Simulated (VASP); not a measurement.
Mn, 1 atom in the cell. The typed cell holds 1 atom: a = 2.639 Å, b = 2.653 Å, c = 2.716 Å, α = 109.32°, β = 110.42°, γ = 108.73°. This isn't the form of Mn at room conditions, which is a 58-atom cubic cell. The cell isn't the ideal one: cell strained at random at fixed volume.

| Quantity | Value |
| --- | --- |
| Program | VASP 6.6.1 |
| Task | single point |
| Functional | PBE |
| Potentials or basis | VASP PAW PBE potentials, release 64 (Mn_pv) |
| Cutoff | 520 eV |
| k mesh | 12 × 12 × 12 |
| Occupations | fermi-dirac, width 0.05 eV |
| Spin | collinear spin, ferromagnetic start |
| Starting moments | [4.0] μB |
| Further INCAR settings | ALGO = Normal; EDIFF = 1e-07; NBANDS = 16 |

Potentials or basis: VASP PAW PBE potentials, release 64 (Mn_pv).

Launch:

```sh
$ cat potpaw_PBE.64/Mn_pv/POTCAR > POTCAR
$ mpirun -np 1 vasp_std > vasp.out
```

Hardware: 1 thread of Intel(R) Xeon(R) Platinum 8488C (Sapphire Rapids), on a shared host.

Task: Estimate the wall time of this run.

Result: Wall time 5.8 min on 1 thread of Intel(R) Xeon(R) Platinum 8488C (Sapphire Rapids) (shared host), peak memory 0.37 GiB. Counts: scf iterations 18, k points 868.
